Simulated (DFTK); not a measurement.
# TiRh (P4/mmm) in DFTK: equation of state

How stiff is TiRh in PBEsol, and what volume does it want? The cell is scaled to several volumes.

Program: DFTK 0.8.2. These are calculated values, not measurements. Logs are shortened: lines on timing, memory, paths and dates and some standing lists are left out, and cuts for length are marked.

## Step 1: Starting point

The structure is tetragonal, space group P4/mmm (No. 123). The conventional cell has a = 2.988 Å, b = 2.988 Å, c = 3.350 Å, α = 90.00°, β = 90.00°, γ = 90.00°. Around Rh (site symmetry 4/mmm) lie 8 Ti at 2.70 Å and 4 Rh at 2.99 Å. Around Ti (site symmetry 4/mmm) lie 8 Rh at 2.70 Å and 4 Ti at 2.99 Å.

## Step 2: Equation of state, PBEsol

run.jl

```julia
using DFTK
using PseudoPotentialData
using Unitful, UnitfulAtomic
using LinearAlgebra, Printf
include("save.jl")
disable_threading()

# lattice vectors are the columns
lattice = austrip(1u"Å") * [         2.988            0.0            0.0;
                      0.0          2.988            0.0;
                      0.0            0.0           3.35]
symbols   = [:Rh, :Ti]
positions = [[0.0, 0.0, 0.0],
             [0.5, 0.5, 0.5]]
pseudopotentials = PseudoFamily("dojo.nc.sr.pbesol.v0_4_1.standard.upf")
elements = Dict(s => ElementPsp(s, pseudopotentials) for s in unique(symbols))
atoms    = [elements[s] for s in symbols]

build_model(lattice, positions; symmetries=true) =
    model_DFT(lattice, atoms, positions;
              functionals=PBEsol(),
              temperature=austrip(0.05u"eV"),
              smearing=Smearing.FermiDirac(),
              symmetries)
Ecut  = 44.0  # hartree
kgrid = [9, 9, 8]
tol   = 1e-6
to_GPa = ustrip(uconvert(u"GPa", 1u"hartree/bohr^3"))

results["points"] = []
for scale in [0.94, 0.96, 0.98, 1.0, 1.02, 1.04, 1.06]
    println("\n=== scale = ", scale)
    model = build_model(cbrt(scale) * lattice, positions)
    basis = PlaneWaveBasis(model; Ecut, kgrid)
    t0 = time()
    scfres = self_consistent_field(basis;
                                   tol,
                                   nbandsalg=AdaptiveBands(model; n_bands_converge=19))
    seconds = time() - t0
    @printf "SCF: %d iterations, %.1f s\n" scfres.n_iter seconds
    forces = compute_forces_cart(scfres)
    stress = compute_stresses_cart(scfres)
    @printf "V = %.5f Å^3  F = %.8f Ha  max force = %.5f eV/Å  p = %.4f GPa\n" ustrip(auconvert(u"Å^3", model.unit_cell_volume)) scfres.energies.total ustrip(auconvert(u"eV/Å", maximum(norm, forces))) (-tr(stress) / 3 * to_GPa)
    push!(results["points"], save_scf!(scfres; forces, stress, d=Dict{String,Any}("seconds" => seconds, "n_matvec" => get(scfres, :n_matvec, 0))))
end

# third-order Birch-Murnaghan fit in x = V^(-2/3)
V = [0.94, 0.96, 0.98, 1.0, 1.02, 1.04, 1.06] * abs(det(lattice))
E = [p["total"] for p in results["points"]]
x = V .^ (-2 / 3)
c = [x .^ 0 x x .^ 2 x .^ 3] \ E
Δ = c[3]^2 - 3c[2] * c[4]
if Δ > 0
    x0 = (-c[3] + sqrt(Δ)) / 3c[4]
    B0 = 4 / 9 * x0^(7 / 2) * (2c[3] + 6c[4] * x0)
    @printf "V0 = %.4f Å^3  B0 = %.2f GPa\n" ustrip(auconvert(u"Å^3", x0^(-3 / 2))) B0 * to_GPa
end
```

Potentials or basis: dojo.nc.sr.pbesol.v0_4_1.standard.upf (PBEsol).

The run is started by

```sh
julia --threads=1 run.jl  # save.jl only writes the numbers to a file and isn't shown; printed stress counts tension as positive; times include loading and compiling
```

The program printed:

```text
=== scale = 0.94
n     Energy            log10(ΔE)   log10(Δρ)   Diag   Δtime
---   ---------------   ---------   ---------   ----   ------
  1   -176.3008732533                   -0.44    4.7    13.3s
  2   -176.5576900074       -0.59       -0.93    2.0    8.39s
  3   -176.5684116711       -1.97       -1.31    2.6    8.28s
  4   -176.5710413028       -2.58       -1.65    2.0    7.96s
  5   -176.5714180639       -3.42       -2.11    1.9    7.20s
  6   -176.5714555381       -4.43       -2.63    2.1    8.28s
  7   -176.5714615330       -5.22       -3.14    2.5    8.51s
  8   -176.5714617378       -6.69       -3.81    2.0    8.42s
  9   -176.5714617655       -7.56       -4.32    3.0    9.23s
 10   -176.5714617671       -8.80       -4.86    2.0    8.95s
[... 70 further cycles ...]
  4   -176.5658947839       -2.41       -1.57    2.0    13.1s
  5   -176.5664940041       -3.22       -2.04    2.0    12.8s
  6   -176.5665310922       -4.43       -2.48    1.6    11.9s
  7   -176.5665447892       -4.86       -3.05    2.7    13.9s
  8   -176.5665451020       -6.50       -3.66    2.0    12.0s
  9   -176.5665451461       -7.36       -4.30    2.4    14.1s
 10   -176.5665451480       -8.70       -4.77    2.3    13.6s
 11   -176.5665451484       -9.45       -5.31    2.0    12.3s
 12   -176.5665451484      -10.64       -5.83    2.6    14.3s
 13   -176.5665451484      -11.40       -6.51    2.3    13.2s
SCF: 13 iterations, 189.3 s
V = 31.70384 Å^3  F = -176.56654515 Ha  max force = 0.00000 eV/Å  p = -15.7997 GPa
V0 = 28.9133 Å^3  B0 = 209.55 GPa
```

Run time: 31 min. Hardware: 1 thread of AMD EPYC 7R43 (Zen 3), shared host; peak memory 2.2 GiB.

What came out:

```yaml
Equilibrium_volume: 14.46 Å³/atom
Bulk_modulus_at_fixed_shape_and_positions: 210 GPa
Pressure_derivative_of_the_bulk_modulus: 4.5
```

Energy against volume, from the lowest point:
```
volume (Å³/atom)  energy (meV/atom)
          14.057               7.12
          14.356               0.00
          14.656               1.28
          14.955              10.08
          15.254              25.61
          15.553              47.13
          15.852              74.02
```

Caveat: the cell was scaled at fixed shape and fractional positions, which overstates the stiffness of a crystal with free parameters, most of all of layers and chains.

## Step 3: Single point, PBEsol, 14.06 Å³/atom (volume scaled by 0.94)

run.jl is that of step 2.

Potentials or basis: dojo.nc.sr.pbesol.v0_4_1.standard.upf (PBEsol).

The run is started by

```sh
julia --threads=1 run.jl  # one pass of the loop, scale = 0.94; save.jl only writes the numbers to a file and isn't shown; printed stress counts tension as positive; times include loading and compiling
```

It took 1.8 min on 1 thread of AMD EPYC 7R43 (Zen 3), shared host.

It converged, with:

```
Free energy            : -4804.7542 eV
Pressure               : 6.2 GPa
Band gap on the k mesh : none (metal or under the smearing width)
```

## Step 4: Single point, PBEsol, 14.36 Å³/atom (volume scaled by 0.96)

run.jl is that of step 3.

The run is started by

```sh
julia --threads=1 run.jl  # one pass of the loop, scale = 0.96; save.jl only writes the numbers to a file and isn't shown; printed stress counts tension as positive; times include loading and compiling
```

Run time: 2 min. Hardware: 1 thread of AMD EPYC 7R43 (Zen 3), shared host.

The run converged. Its results:

```
Free energy            : -4804.7685 eV
Pressure               : 1.4 GPa
Band gap on the k mesh : none (metal or under the smearing width)
```

## Step 5: Single point, PBEsol, 14.66 Å³/atom (volume scaled by 0.98)

run.jl is that of step 4.

The run is started by

```sh
julia --threads=1 run.jl  # one pass of the loop, scale = 0.98; save.jl only writes the numbers to a file and isn't shown; printed stress counts tension as positive; times include loading and compiling
```

Wall time 1.8 min (1 thread of AMD EPYC 7R43 (Zen 3), shared host).

It converged, with:

```yaml
Free_energy: -4804.7659 eV
Pressure: -2.8 GPa
Band_gap_on_the_k_mesh: none (metal or under the smearing width)
```

## Step 6: Single point, PBEsol, 14.95 Å³/atom

run.jl is that of step 5.

Potentials or basis: dojo.nc.sr.pbesol.v0_4_1.standard.upf (PBEsol).

The run is started by

```sh
julia --threads=1 run.jl  # one pass of the loop, scale = 1.0; save.jl only writes the numbers to a file and isn't shown; printed stress counts tension as positive; times include loading and compiling
```

Run time: 2.3 min. Hardware: 1 thread of AMD EPYC 7R43 (Zen 3), shared host.

The run converged. Its results:

| Quantity | Value |
| --- | --- |
| Free energy | -4804.7483 eV |
| Pressure | -6.7 GPa |
| Band gap on the k mesh | none (metal or under the smearing width) |

## Step 7: Single point, PBEsol, 15.25 Å³/atom (volume scaled by 1.02)

run.jl is that of step 6.

The run is started by

```sh
julia --threads=1 run.jl  # one pass of the loop, scale = 1.02; save.jl only writes the numbers to a file and isn't shown; printed stress counts tension as positive; times include loading and compiling
```

Wall time 2.5 min (1 thread of AMD EPYC 7R43 (Zen 3), shared host).

The run converged. Its results:

```
Free energy            : -4804.7173 eV
Pressure               : -10.1 GPa
Band gap on the k mesh : none (metal or under the smearing width)
```

## Step 8: Single point, PBEsol, 15.55 Å³/atom (volume scaled by 1.04)

run.jl is that of step 7.

The run is started by

```sh
julia --threads=1 run.jl  # one pass of the loop, scale = 1.04; save.jl only writes the numbers to a file and isn't shown; printed stress counts tension as positive; times include loading and compiling
```

Wall time 3.2 min (1 thread of AMD EPYC 7R43 (Zen 3), shared host).

The run converged. Its results:

| Item | Value |
| --- | --- |
| Free energy | -4804.6742 eV |
| Pressure | -13.1 GPa |
| Band gap on the k mesh | none (metal or under the smearing width) |

## Step 9: Single point, PBEsol, 15.85 Å³/atom (volume scaled by 1.06)

run.jl is that of step 8.

Potentials or basis: dojo.nc.sr.pbesol.v0_4_1.standard.upf (PBEsol).

The run is started by

```sh
julia --threads=1 run.jl  # one pass of the loop, scale = 1.06; save.jl only writes the numbers to a file and isn't shown; printed stress counts tension as positive; times include loading and compiling
```

It took 3.2 min on 1 thread of AMD EPYC 7R43 (Zen 3), shared host.

It converged, with:

```
Free energy            : -4804.6205 eV
Pressure               : -15.8 GPa
Band gap on the k mesh : none (metal or under the smearing width)
```
